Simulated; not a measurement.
**SrZrO3 (Imma): the band gap by level of theory**

All numbers come from an electronic-structure code. The values are computed, non-magnetic, and not measurements.

SrZrO3 (Imma) from a database structure, relaxed with r2SCAN. Space group Imma (No. 74), orthorhombic; conventional cell a = 5.825 Å, b = 8.181 Å, c = 5.843 Å, 13.92 Å³ an atom. Sr has 7 O at 2.50–2.96 Å; Zr has 6 O at 2.10 Å; O has 2 Zr at 2.10 Å and 3 Sr at 2.50–2.96 Å; O has 2 Zr at 2.10 Å and 2 Sr at 2.62 Å.

Relaxed lattice by functional, symmetry kept:
```
functional  k mesh  a (Å)  b (Å)  c (Å)  volume (Å³/atom)
       PBE   6×6×6  5.865  8.231  5.870             14.17
    r2SCAN   6×6×6  5.825  8.181  5.843             13.92
    PBEsol   6×6×6  5.796  8.135  5.814             13.70
```

On this one geometry the levels give:
```tsv
level	k mesh	gap (eV)	kind	edges	least direct gap (eV)	rough cost
PBE	6×6×6	3.62	indirect	X → Γ	3.73	30 core-seconds
PBE+SOC	6×6×6	3.62	indirect	X → Γ	3.71	3 core-minutes
r2SCAN	6×6×6	4.15	indirect	X → Γ	4.27	50 core-seconds
HSE06	4×4×4	5.13	indirect	X → Γ	5.31	7 core-minutes
PBE0	4×4×4	5.90	indirect	X → Γ	6.06	6 core-minutes
```
PBE: smearing of 0.02 eV; the others have fixed occupations.
Wave cutoffs: 420 eV, 500 eV (r2SCAN).
Costs come from shared machines and give only the order; PBE's includes the band path. The runs had 4 threads of Arm Neoverse V2 (shared host).

The HSE06 gap is indirect, 5.13 eV (X to Γ), below the direct gap of 5.31 eV at Γ. Spin-orbit coupling changes the PBE gap by 0.00 eV, to 3.62 eV.

r2SCAN covers 35 % of the step from PBE to HSE06, while HSE06 needs about 8 times r2SCAN's rough cost (on a coarser mesh). For gaps to 0.1 eV, spin-orbit coupling (up to 0.02 eV here) can be left out. All these functionals give a gap of the same kind, indirect.

On the PBEsol cell (a = 5.796 Å, b = 8.135 Å, c = 5.814 Å), with PBEsol: All optical modes at Γ are real, from 73 to 787 cm⁻¹ without the longitudinal term; this says nothing of other wave vectors. The long-range field leaves the highest mode where it is. The electronic dielectric tensor ε∞ is 4.63, 4.66 and 4.70 along x, y and z. With the ions relaxed, ε⁰ is 68, 38 and 29 along x, y and z. Born charges, averaged over directions: Sr +2.50, Zr +5.93, O -2.81 e.

Only the levels marked +SOC include spin-orbit coupling.

The meshes of the hybrids are coarse, so their gaps aren't converged to the digits shown.
